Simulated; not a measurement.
The system is BiTe3.

```xyz
4
Lattice="2.1584 1.2462 8.2915 -2.1584 1.2462 8.2915 0.0000 -2.4923 8.2915" Properties=species:S:1:pos:R:3 pbc="T T T"
Bi    0.0000    0.0000   15.1097
Te    0.0000    0.0000    4.8461
Te    0.0000    0.0000    0.5652
Te    0.0000    0.0000   19.3157
```

The cell comes from a database or a generator and needn't be the stable form of this composition.

Base run:

```yaml
Program: an electronic-structure code
Functional: PBEsol
Potentials_or_basis: all-electron LAPW, scalar-relativistic
Cutoff: 170 eV
Density_cutoff: 681 eV
Basis_error_allowed: 0.002 eV/atom
k_mesh: 7 × 7 × 7
Occupations: fermi-dirac, width 0.05 eV
Spin: no spin polarisation
```

Its results: pressure -2.5 GPa; largest force 0.081 eV/Å.

The run is repeated on the same cell with these changes: functional from PBEsol to LDA. What comes out?

Pressure -3.5 GPa; largest force 0.117 eV/Å.

LDA binds more tightly than PBEsol, so the same cell stands under less pressure.

Not every run made on this cell is shown here.

Wall time of the runs with 4 atoms in the input: LDA band structure, 37 s; PBEsol band structure, 38 s. They ran on 2 threads of AMD EPYC 7R43 (Zen 3). This isn't a like-for-like benchmark. The hosts were shared with other jobs. The program was a development build.
